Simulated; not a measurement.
The system is CaSb2.

```
CELL_PARAMETERS angstrom
4.69673 0.00000 0.00000
0.00000 4.27080 0.00000
-2.02930 0.00000 8.76930
ATOMIC_POSITIONS crystal
Sb 0.95001 0.75000 0.38303
Sb 0.04999 0.25000 0.61697
Sb 0.19961 0.75000 0.98053
Sb 0.80039 0.25000 0.01947
Ca 0.59071 0.75000 0.71222
Ca 0.40929 0.25000 0.28778
```

The cell is a database's computed one.

Base run:

```yaml
Program: an electronic-structure code
Functional: revPBE
Potentials_or_basis: built-in PAW
Cutoff: "420 eV (not typed: the program's choice for these potentials)"
k_mesh: 6 × 6 × 3
Occupations: fermi-dirac, width 0.05 eV
Spin: no spin polarisation
```

Its results: band gap on the k mesh none (metal or under the smearing width); pressure 1.4 GPa; largest force 0.354 eV/Å.

Task: After a change of settings the same cell gave: band gap on the k mesh none (metal or under the smearing width); pressure -0.3 GPa; largest force 0.103 eV/Å. Which change was it?
A. functional from revPBE to RPBE
B. functional from revPBE to r2SCAN; cutoff from 420 eV (not typed: the program's choice for these potentials) to 500 eV (not typed: the program's choice for these potentials)
C. functional from revPBE to BLYP

Result: B.

Caveats: spin-orbit coupling is left out, which moves the levels of the heavy elements; the PAW data sets come from PBE, with cores solved anew for the run's functional, which leaves a small shift of forces and pressure.

Runs at the PBE level aren't shown here.

Wall time of the runs with 6 atoms in the input: RPBE band structure, 21 s; BLYP band structure, 24 s; revPBE band structure, 38 s; r2SCAN band structure, 40 s. They ran on 2 threads of AMD EPYC 7R43 (Zen 3). Launch command: `dft run input.yaml --threads 2 --pin off --max-ram 5632MiB --backend cpu --events-out ev --progress --plain --runs-dir out`. This isn't a like-for-like benchmark. The hosts were shared, so the times are rough. The program was a development build.
